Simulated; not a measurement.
LiPt, DFT, LDA, all-electron LAPW, scalar-relativistic, run on 1 thread of Arm Neoverse V1 on a shared host.

The cell is COD entry 1523302, as deposited and not checked against the literature; nothing was relaxed. The listed cell was then made from it by scaling, straining or moving an atom.

Command: `dft run input.yaml --threads 1 --pin off --max-ram 2048MiB --backend cpu --events-out ev --progress --plain --runs-dir out`

```yaml
crystal:
  lattice:
    - [2.6911317682, 0.0, 0.0]
    - [-1.3455658841, 2.3305884762, 0.0]
    - [0.0, 0.0, 4.1688848904]
  atoms:
    - { symbol: Li, position: [0.0, 0.0, 0.5] }
    - { symbol: Pt, position: [0.6666666667, 0.3333333333, 0.0] }
kpoints:
  mp_grid: { grid: [17, 17, 10] }
scf:
  occupations: { method: fermi_dirac, width: 0.03 }
hamiltonian:
  xc: lda
  pseudopotentials: { kind: all_electron, lapw: { basis_error: 0.0005 } }
output:
  forces: true
  stress: true
  eigenvalues: true
```

(1) How large is the problem that the program sets up?

(2) About how long does it take, and how much memory does it use?

(3) And the same cell and mesh by PAW (frozen-core files), asked for forces, stress, eigenvalues, efg, on the same hardware?

## Answers

(1) 198 irreducible k-points, 311 plane waves at Γ, 27 bands.

(2) 82 s of wall time for 7 SCF iterations, with a peak of 0.64 GiB. Times on shared machines scatter by tens of per cent.

(3) 8.2 s, peak memory 0.42 GiB.
